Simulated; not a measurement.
# PbCN2: what each run costs

Cell: 16 atoms, space group Pna2_1, a = 5.553 Å, b = 11.732 Å, c = 3.867 Å, α = 90.00°, β = 90.00°, γ = 90.00°.

All runs are DFT with the program on 1 thread of Intel Xeon Platinum 8259CL CPU @ 2.50GHz (Skylake/Cascade Lake) (x86_64; 48 cores open to the job, memory cap 3.0 GiB, no GPU), a shared host.

Q: Rank the runs by wall time, shortest first.
A. relaxation of the ions, PBE, 420 eV, 5×3×7 k-points, smearing 0.02 eV
B. single point at relaxed positions, r2SCAN, 500 eV, 5×3×7 k-points, smearing 0.02 eV
C. single point, PBE, 420 eV, 5×3×7 k-points, smearing 0.02 eV

A: C (66 s, 0.7 GiB), B (2.5 min, 1.1 GiB), A (4.6 min, 0.78 GiB).
